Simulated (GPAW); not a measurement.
Here is a GPAW 26.7.0 calculation.

Contents of run.py:

```python
from ase.calculators.mixing import SumCalculator
from ase.filters import FrechetCellFilter
from ase.io import read, write
from ase.optimize import BFGS
from ase.units import GPa
from dftd4.ase import DFTD4
from gpaw import GPAW, PW, setup_paths

setup_paths.insert(0, '.')

atoms = read('MoSe2.xyz')

calc = GPAW(mode=PW(600),
            xc='PBEsol',
            kpts={'size': (6, 6, 2), 'gamma': True},
            occupations={'name': 'fermi-dirac', 'width': 0.05},
            nbands=46,
            convergence={'density': 1e-05, 'energy': 1e-05},
            maxiter=150,
            txt='gpaw.txt')
atoms.calc = SumCalculator([calc, DFTD4(method='pbesol')])
opt = BFGS(FrechetCellFilter(atoms, scalar_pressure=-1 * GPa), trajectory='relax.traj', logfile='-')
done = opt.run(fmax=0.05, steps=100)
calc.write('gs.gpw')
write('result.traj', atoms)
print('Converged:', done)
print('Cell:', atoms.cell.cellpar().round(4))
print('Volume:', round(atoms.get_volume(), 4))
print(atoms.get_scaled_positions().round(5))
```

File MoSe2.xyz:

```xyz
6
Lattice="3.2880000000 0.0000000000 0.0000000000 -1.6440000000 2.8474915276 0.0000000000 0.0000000000 0.0000000000 12.9000000000" Properties=species:S:1:pos:R:3 pbc="T T T"
Mo     1.6440000002      0.9491638424      9.6750000000
Mo    -0.0000000002      1.8983276852      3.2250000000
Se     1.6440000002      0.9491638424      4.8375000000
Se    -0.0000000002      1.8983276852     11.2875000000
Se     1.6440000002      0.9491638424      1.6125000000
Se    -0.0000000002      1.8983276852      8.0625000000
```

Potentials or basis: PAW data sets generated in the run's folder for this functional, pw.

The run is started by

```sh
$ gpaw-setup -f PBEsol Mo Se
$ OMP_NUM_THREADS=1 python run.py
```

Task: Estimate the space group after relaxing (to 0.05 Å).

Result: P6_3/mmc (No. 194).

Task: Predict the dispersion energy per atom.

Result: -0.276 eV.

Task: Predict the band gap on the k mesh.

Result: 0.84 eV, indirect (least direct gap 1.51 eV).

Task: Estimate the relaxed cell.

Result: a = 3.252 Å, b = 3.252 Å, c = 12.923 Å, α = 90.00°, β = 90.00°, γ = 120.00°.

Forces on the atoms (eV/Å):
```
Mo   0.000  0.000  0.000
Mo   0.000  0.000  0.000
Se   0.000  0.000  0.036
Se   0.000  0.000  0.036
Se   0.000  0.000 -0.036
Se   0.000  0.000 -0.036
```

Caveat: the k mesh is coarse; the real-space grid changes only in steps as the cell moves. A hybrid or GW would open this gap; PBEsol tends to underestimate it.

Run time: the PBEsol+D4 cell relaxation behind this (6 atoms in its input) took 9 min (wall time) on one thread of Intel Xeon Platinum 8488C (Sapphire Rapids). The host was shared with other jobs, which can slow a run.
